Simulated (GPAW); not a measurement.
CSO:

```xyz
3
Lattice="2.6007 -3.6279 0.0000 2.6007 3.6279 0.0000 -0.9310 0.0000 4.1416" Properties=species:S:1:pos:R:3 pbc="T T T"
S     0.6916    0.0000    4.1354
O     3.6703    0.0000    1.8075
C     2.7876    0.0000    1.0286
```

The cell comes from a database or a generator and needn't be the stable form of this composition.

Base run:

- Program: GPAW 26.7.0
- Functional: HSE06
- Potentials or basis: GPAW PAW data sets (gpaw-data 1.2.1)
- Cutoff: 600 eV
- Basis: pw
- k mesh: 4 × 4 × 4
- Occupations: fermi-dirac, width 0.05 eV
- Spin: no spin polarisation

Its results: band gap on the k mesh 6.24 eV, indirect (least direct gap 6.34 eV); largest force 2.155 eV/Å.

Q: The run is repeated on the same cell with these changes: functional from HSE06 to LDA; potentials or basis from GPAW PAW data sets (gpaw-data 1.2.1) to the program's PAW data sets (release 1.2.1) made for this functional; cutoff from 600 eV to 800 eV. What comes out?

A: Band gap on the k mesh 4.84 eV, indirect (least direct gap 4.93 eV); largest force 1.219 eV/Å.

Caveats: exact exchange converges slowly with the k mesh, and this mesh is small (some runs); the PAW data sets were made with another functional, which shifts forces and pressure a little (some runs); forces of over 1 eV/Å show positions far from the minimum, so gaps and moduli don't describe the material at rest (some runs).

A k mesh can miss the band edges.

Not every run made on this cell is shown here.

Wall-clock times with 3 atoms in the input: LDA band structure, 80 s on one thread of Arm Neoverse V2; HSE06 single point, 32 min on 8 MPI ranks of Intel Xeon 6975P-C (Granite Rapids). Each time covers all that its run computed. The hosts were shared with other jobs, which can slow a run.
